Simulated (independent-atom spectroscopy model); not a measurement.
# MgTi₂O₅: neutron scattering length density

Material: MgTi₂O₅, density 3.652 g/cm³ (from a cell in the Crystallography Open Database). Computed from tabulated neutron scattering lengths and cross sections; absorption goes as the wavelength, and magnetic scattering is left out.

Wavelength 1.798 Å.

* Scattering length density: 3.04 × 10⁻⁶ Å⁻²
* Critical q: 0.0124 Å⁻¹
* Absorption coefficient: 0.135 cm⁻¹
* Incoherent coefficient: 0.0640 cm⁻¹
* N × coherent cross section (no crystal structure): 0.305 cm⁻¹
* 1/e length, absorption and incoherent: 50.4 mm
* X-ray scattering length density at Cu Kα (rₑNΣf₁, Henke): 30.0 × 10⁻⁶ Å⁻²
